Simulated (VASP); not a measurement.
# SnS (Cmcm) in VASP: further runs, part 2 of 2

VASP 6.6.1.

## (10) Equation of state, PBEsol, 23.87 Å³/atom (volume scaled by 0.96)

INCAR

```
PREC     = Accurate       # precision mode
ENCUT    = 520            # plane-wave cutoff, eV
EDIFF    = 1E-7           # SCF threshold, eV
ISMEAR   = -1             # smearing method
SIGMA    = 0.05           # smearing width, eV
LREAL    = False          # projectors in reciprocal space
LASPH    = True           # aspherical terms in the spheres
NELM     = 80             # most SCF steps
ALGO     = Normal         # electronic algorithm
ISIF     = 2              # what is computed and relaxed
LWAVE    = False          # write WAVECAR
LCHARG   = False          # write CHGCAR
GGA      = PS             # functional
NBANDS   = 28             # bands
```

KPOINTS

```
Automatic mesh
0
Gamma
  7 7 7
```

POSCAR

```
SnS
1.0
    2.0459695369     -5.6624229227      0.0000000000
    2.0459695369      5.6624229227      0.0000000000
    0.0000000000      0.0000000000      4.1205471338
Sn S
2 2
Direct
    0.1200000000      0.8800000000      0.7500000000
    0.8800000000      0.1200000000      0.2500000000
    0.3490000000      0.6510000000      0.7500000000
    0.6510000000      0.3490000000      0.2500000000
```

On the command line:

```bash
$ cat potpaw_PBE.64/Sn_d/POTCAR potpaw_PBE.64/S/POTCAR > POTCAR
$ mpirun -np 1 vasp_std > vasp.out
```

Wall time 2 min (1 thread of AMD EPYC 9R45 (Zen 5), shared host); peak memory 0.29 GiB.

Results (log left out):

| Item | Value |
| --- | --- |
| Free energy | -19.1152 eV |
| Pressure | -2.2 GPa |
| Largest force | 0.271 eV/Å |
| Band gap on the k mesh | 0.64 eV, indirect (least direct gap 0.83 eV) |

Caveat: the PAW data sets were made with another functional, which shifts forces and pressure a little; spin-orbit coupling is left out, which moves the levels of the heavy elements; an odd mesh through Γ misses points on the zone boundary, where band edges often lie; the cell was measured hot, at 905 K.

## (11) Equation of state, PBEsol, 24.37 Å³/atom (volume scaled by 0.98)

INCAR is that of step 10.

KPOINTS is that of step 10.

POSCAR

```
SnS
1.0
    2.0600801175     -5.7014753493      0.0000000000
    2.0600801175      5.7014753493      0.0000000000
    0.0000000000      0.0000000000      4.1489655983
Sn S
2 2
Direct
    0.1200000000      0.8800000000      0.7500000000
    0.8800000000      0.1200000000      0.2500000000
    0.3490000000      0.6510000000      0.7500000000
    0.6510000000      0.3490000000      0.2500000000
```

On the command line:

```bash
$ cat potpaw_PBE.64/Sn_d/POTCAR potpaw_PBE.64/S/POTCAR > POTCAR
$ mpirun -np 1 vasp_std > vasp.out
```

It took 2 min on 1 thread of AMD EPYC 9R45 (Zen 5), shared host; peak memory 0.29 GiB.

It converged, with:

- Free energy: -19.0812 eV
- Pressure: -3.3 GPa
- Largest force: 0.383 eV/Å
- Band gap on the k mesh: 0.71 eV, indirect (least direct gap 0.87 eV)

Caveat: the PAW data sets were made with another functional, which shifts forces and pressure a little; spin-orbit coupling is left out, which moves the levels of the heavy elements; an odd mesh through Γ misses points on the zone boundary, where band edges often lie; the cell was measured hot, at 905 K.

## (12) Equation of state, PBEsol, 25.36 Å³/atom (volume scaled by 1.02)

INCAR is that of step 11.

KPOINTS is that of step 11.

POSCAR

```
SnS
1.0
    2.0877354996     -5.7780143529      0.0000000000
    2.0877354996      5.7780143529      0.0000000000
    0.0000000000      0.0000000000      4.2046630578
Sn S
2 2
Direct
    0.1200000000      0.8800000000      0.7500000000
    0.8800000000      0.1200000000      0.2500000000
    0.3490000000      0.6510000000      0.7500000000
    0.6510000000      0.3490000000      0.2500000000
```

Potentials or basis: VASP PAW PBE potentials, release 64 (Sn_d, S).

On the command line:

```bash
$ cat potpaw_PBE.64/Sn_d/POTCAR potpaw_PBE.64/S/POTCAR > POTCAR
$ mpirun -np 1 vasp_std > vasp.out
```

It took 2.2 min on 1 thread of AMD EPYC 9R45 (Zen 5), shared host; peak memory 0.3 GiB.

It converged, with:

```yaml
Free_energy: -18.9760 eV
Pressure: -5.2 GPa
Largest_force: 0.586 eV/Å
Band_gap_on_the_k_mesh: 0.85 eV, indirect (least direct gap 0.95 eV)
```

Caveat: the PAW data sets were made with another functional, which shifts forces and pressure a little; spin-orbit coupling is left out, which moves the levels of the heavy elements; an odd mesh through Γ misses points on the zone boundary, where band edges often lie; the cell was measured hot, at 905 K.

## (13) Equation of state, PBEsol, 25.86 Å³/atom (volume scaled by 1.04)

INCAR is that of step 12.

KPOINTS is that of step 12.

POSCAR

```
SnS
1.0
    2.1012926035     -5.8155349779      0.0000000000
    2.1012926035      5.8155349779      0.0000000000
    0.0000000000      0.0000000000      4.2319668298
Sn S
2 2
Direct
    0.1200000000      0.8800000000      0.7500000000
    0.8800000000      0.1200000000      0.2500000000
    0.3490000000      0.6510000000      0.7500000000
    0.6510000000      0.3490000000      0.2500000000
```

On the command line:

```bash
$ cat potpaw_PBE.64/Sn_d/POTCAR potpaw_PBE.64/S/POTCAR > POTCAR
$ mpirun -np 1 vasp_std > vasp.out
```

Wall time 2.2 min (1 thread of AMD EPYC 9R45 (Zen 5), shared host); peak memory 0.3 GiB.

Results (log left out):

| Property | Result |
| --- | --- |
| Free energy | -18.9075 eV |
| Pressure | -6.0 GPa |
| Largest force | 0.677 eV/Å |
| Band gap on the k mesh | 0.90 eV, indirect (least direct gap 0.98 eV) |

Caveat: the PAW data sets were made with another functional, which shifts forces and pressure a little; spin-orbit coupling is left out, which moves the levels of the heavy elements; an odd mesh through Γ misses points on the zone boundary, where band edges often lie; the cell was measured hot, at 905 K.

## (14) Equation of state, PBEsol, 26.35 Å³/atom (volume scaled by 1.06)

INCAR is that of step 13.

KPOINTS is that of step 13.

POSCAR

```
SnS
1.0
    2.1146769937     -5.8525776007      0.0000000000
    2.1146769937      5.8525776007      0.0000000000
    0.0000000000      0.0000000000      4.2589227593
Sn S
2 2
Direct
    0.1200000000      0.8800000000      0.7500000000
    0.8800000000      0.1200000000      0.2500000000
    0.3490000000      0.6510000000      0.7500000000
    0.6510000000      0.3490000000      0.2500000000
```

On the command line:

```bash
$ cat potpaw_PBE.64/Sn_d/POTCAR potpaw_PBE.64/S/POTCAR > POTCAR
$ mpirun -np 1 vasp_std > vasp.out
```

Wall time 2.1 min (1 thread of AMD EPYC 9R45 (Zen 5), shared host); peak memory 0.31 GiB.

It converged, with:

```
Free energy            : -18.8300 eV
Pressure               : -6.6 GPa
Largest force          : 0.762 eV/Å
Band gap on the k mesh : 0.94 eV, indirect (least direct gap 1.01 eV)
```

Caveat: the PAW data sets were made with another functional, which shifts forces and pressure a little; spin-orbit coupling is left out, which moves the levels of the heavy elements; an odd mesh through Γ misses points on the zone boundary, where band edges often lie; the cell was measured hot, at 905 K.

## (15) Equation of state, PBEsol

Potentials or basis: VASP PAW PBE potentials, release 64 (Sn_d, S).

No new run: the results of the series are fitted here.

Results:

```yaml
Equilibrium_volume: "23.02 Å³/atom (rough: see the caveat)"
Bulk_modulus_at_fixed_shape_and_positions: 65 GPa (rough)
```

Energy against volume, from the lowest point:
| volume (Å³/atom) | energy (meV/atom) |
| --- | --- |
| 23.371 | 0.00 |
| 23.869 | 4.91 |
| 24.366 | 13.41 |
| 24.863 | 25.12 |
| 25.360 | 39.70 |
| 25.858 | 56.82 |
| 26.355 | 76.21 |

Caveat: the minimum lies near or beyond the end of the volumes run; the cell was scaled at fixed shape and fractional positions, which overstates the stiffness of a crystal with free parameters, most of all of layers and chains; the PAW data sets were made with another functional, which shifts forces and pressure a little; the cell was measured hot, at 905 K.
